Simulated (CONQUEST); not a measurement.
RbCl under changes of volume

One of the cells (35.094 Å³/atom); the others are scaled copies at fixed shape and fractional positions:

```
Rb Cl
1.0
     4.63014    0.00000    0.00000
     0.00000    4.63014    0.00000
     0.00000    0.00000    6.54800
Rb Cl
2 2
Cartesian
  0.0000 0.0000 0.0000
  2.3151 2.3151 3.2740
  0.0000 0.0000 3.2740
  2.3151 2.3151 0.0000
```

```yaml
Program: CONQUEST 1.3
Functional: PBE
Potentials_or_basis: PseudoDojo NC PBE, DZP, grid of 48 × 48 × 64 points
k_mesh: 6 × 6 × 4
Occupations: fermi-dirac, width 0.05 eV
Spin: no spin polarisation
```

| volume (Å³/atom) | energy over the lowest point (meV/atom) | pressure (GPa) | gap on the mesh (eV) |
| --- | --- | --- | --- |
| 32.989 | ? | ? | ? |
| 33.690 | 21.24 | 2.1 | 5.23 |
| 34.392 | 13.31 | 1.5 | 5.15 |
| 35.094 | 7.54 | 1.1 | 5.09 |
| 35.796 | 3.47 | 0.7 | 5.02 |
| 36.498 | 1.08 | 0.4 | 4.95 |
| 37.200 | 0.00 | 0.1 | 4.89 |

Problem. What does the run at 32.989 Å³/atom give?

Solution. Energy over the lowest point 31.40 meV/atom; pressure 2.6 GPa; gap on the mesh 5.30 eV.

Worked out: A Birch-Murnaghan fit of order 3 (a polynomial in V^(-2/3)) to the other rows has its minimum at 37.47 Å³/atom, just outside them, with B0 = V·E''(V) = 13.6 GPa and B' = 6.8. It gives 31.53 meV/atom at 32.989 Å³/atom, against the run's 31.40, and -dE/dV = 2.7 GPa, against 2.6. A straight line through the other rows of the gap, of slope -3.42 eV per unit of ln V, extrapolates to 5.30 eV, against the run's 5.30.

Energies are extrapolated to zero smearing.

Caveats: the basis of atomic orbitals isn't converged, which shifts pressures, moduli and gaps; the run breaks the cell's symmetry a little (some runs).

A mesh can miss the band edges. Spin-orbit coupling on Rb is left out.

Time and hardware: 7 timed runs behind this (PBE equation of state) took 69 to 77 s of wall time each (median 73 s), on one thread of Intel Xeon Platinum 8488C (Sapphire Rapids). Launch command: `Conquest`. The hosts were shared with other jobs, which can slow a run.
